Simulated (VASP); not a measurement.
A run of VASP 6.6.1 is set up as follows.

INCAR

```
SYSTEM = EuO
ALGO = Fast ; EDIFF = 1E-7
ENCUT = 520 ; GGA = PS
ISIF = 2 ; ISMEAR = 0
ISPIN = 2 ; LASPH = .True.
LCHARG = .True. ; LELF = .True.
LMAXMIX = 6 ; LORBIT = 11
LREAL = .False. ; LVHAR = .True.
LWAVE = .False. ; MAGMOM = 7 0
NELM = 150 ; PREC = Accurate
SIGMA = 0.1
```

The input KPOINTS:

```
k-points
0
Gamma
  9 9 9
  0 0 0
```

POSCAR

```
EuO
3.6373
    0.000000000000      0.707104170676      0.707104170676
    0.707104170676      0.000000000000      0.707104170676
    0.707104170676      0.707104170676      0.000000000000
Eu O
1 1
Direct
    0.0000000000      0.0000000000      0.0000000000
    0.5000000000      0.5000000000      0.5000000000
```

Potentials or basis: VASP PAW PBE potentials, release 64 (Eu, O).

The run is started by

```bash
$ cat potpaw_PBE.64/Eu/POTCAR potpaw_PBE.64/O/POTCAR > POTCAR
$ mpirun -np 1 vasp_std > vasp.out
```

(1) Predict the net moment.

(2) What does it give for the site moments?

## Answers

(1) 6.96 μB per cell.

(2) Eu +6.59; O -0.10 μB.

Caveat: spin-orbit coupling is left out, which moves the levels of the heavy elements; a cell with one magnetic atom can't hold antiferromagnetic order, which such compounds often take; without U or exact exchange the f levels are misplaced, which can close gaps and shift moments and volumes.

The gap isn't set beside the measured one, since this odd mesh misses points on the zone boundary.

Time and hardware: the PBEsol single point behind this (2 atoms in its input) took 4 min of wall time on one MPI rank of Intel Xeon Platinum 8488C (Sapphire Rapids). The host was shared with other jobs, which can slow a run.
